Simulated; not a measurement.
Relaxed bulk NbP$_{2}$:

```
CELL_PARAMETERS angstrom
4.44542 -1.64168 0.00625
4.44542 1.64168 0.00625
-3.67410 0.00000 6.61512
ATOMIC_POSITIONS crystal
Nb 0.84041 0.84041 0.79964
Nb 0.15959 0.15959 0.20036
P 0.59688 0.59688 0.89980
P 0.40312 0.40312 0.10020
P 0.13391 0.13391 0.52597
P 0.86609 0.86609 0.47403
```

Miller indices refer to the conventional cell of C2/m (No. 12), a = 8.891 Å, b = 3.283 Å, c = 7.567 Å, α = 90.00°, β = 118.97°, γ = 90.00°.

The (001) slab of 14 planes, 13.6 Å thick with 15 Å of vacuum as cut; outer planes P (top) and P (bottom).

All numbers below come from DFT PBE, scalar-relativistic, plane waves, PAW. Settings: cutoff 420 eV, Γ-centred mesh 11×8×1 on the computed 14-atom cell, Gaussian smearing of 0.10 eV; no spin polarisation. The cell repeats along c with a dipole correction in the vacuum.

The slab isn't stoichiometric (Nb2P5), so its surface energy depends on the chemical potentials; it is given with the excess atoms taken from the element's standard state, a limit at which the compound may itself be unstable, so the figure can be too low.

With the atoms at the bulk's places:

| Property | Result |
| --- | --- |
| Surface energy with the excess atoms taken from the elements | 1.78 J/m² |
| Work function | 5.79 eV |

(1) What changes when all atoms relax within this surface cell and its symmetry?

Results:

(1) The energy falls by 0.439 J/m² a face, and the largest move is 0.94 Å.

* Surface energy with the excess atoms taken from the elements: 1.34 J/m²
* Work function: 5.18 eV

| plane (bottom to top) | atoms | spacing to next, bulk (Å) | relaxed (Å) | change (%) |
| --- | --- | --- | --- | --- |
| 1 | P | 0.344 | 1.237 | +259.6 |
| 2 | P | 1.812 | 1.137 | -37.2 |
| 3 | Nb | 0.663 | 0.796 | +20.0 |
| 4 | P | 1.327 | 1.264 | -4.7 |
| 5 | P | 0.663 | 0.702 | +5.8 |
| 6 | Nb | 1.812 | 1.824 | +0.7 |
| 7 | P | 0.344 | 0.331 | -3.7 |
| 8 | P | 1.812 | 1.824 | +0.7 |
| 9 | Nb | 0.663 | 0.702 | +5.9 |
| 10 | P | 1.327 | 1.264 | -4.7 |
| 11 | P | 0.663 | 0.796 | +20.1 |
| 12 | Nb | 1.812 | 1.137 | -37.3 |
| 13 | P | 0.344 | 1.237 | +259.7 |
| 14 | P |  |  |  |

Run times: 6 of the runs behind this took 4.8 s to 29 min of wall time each (median 87 s), on one thread of Intel Xeon Platinum 8375C (Ice Lake) or Intel Xeon Platinum 8488C (Sapphire Rapids), where recorded. Among them: PBE single point (2 runs, 6 to 14 atoms), 25 s to 2.5 min each; PBE cell relaxation (6 atoms), 3.3 min; PBE relaxation (14 atoms), 29 min. Launch command of the longest: `dft run input.yaml --threads 1 --pin off --max-ram 2560MiB --backend cpu --events-out ev --progress --plain --runs-dir out`. Each time covers all that its run computed. Some hosts were shared, and the program was a development build.
